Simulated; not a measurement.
Input and command of a plane-wave DFT calculation:

```yaml
crystal:
  lattice:
    - [1.5221223436, 0.8787977448, 5.96407]
    - [-1.5221223436, 0.8787977448, 5.96407]
    - [0.0, -1.7575954897, 5.96407]
  atoms:
    - { symbol: K, position: [0.0, 0.0, 0.0] }
    - { symbol: Cr, position: [0.5, 0.5, 0.5], spin: 3.0 }
    - { symbol: O, position: [0.2241, 0.2241, 0.2241] }
    - { symbol: O, position: [0.7759, 0.7759, 0.7759] }
basis:
  ecutwfc: 420
kpoints:
  mp_grid: { grid: [12, 12, 12] }
hamiltonian:
  xc: pbe
scf:
  occupations: { method: gaussian, width: 0.02 }
output:
  forces: true
  stress: true
  eigenvalues: true
  populations: true
magnetization:
  spin_polarized: true
```

```bash
dft run input.yaml --threads 1 --pin off --max-ram 2560MiB --backend cpu --events-out ev --progress --plain --runs-dir out
```

Processor: Arm Neoverse V1, 1 thread, on a host shared with other jobs.

Question: Estimate time, memory and problem size.

Answer: About 36 s on 1 thread of Arm Neoverse V1 (shared host), peak memory 0.56 GiB. It solves 23 bands at 189 k points (the mesh reduced by the symmetry that the task leaves, which can be less than the crystal's) with about 949 plane waves, in 12 SCF iterations.
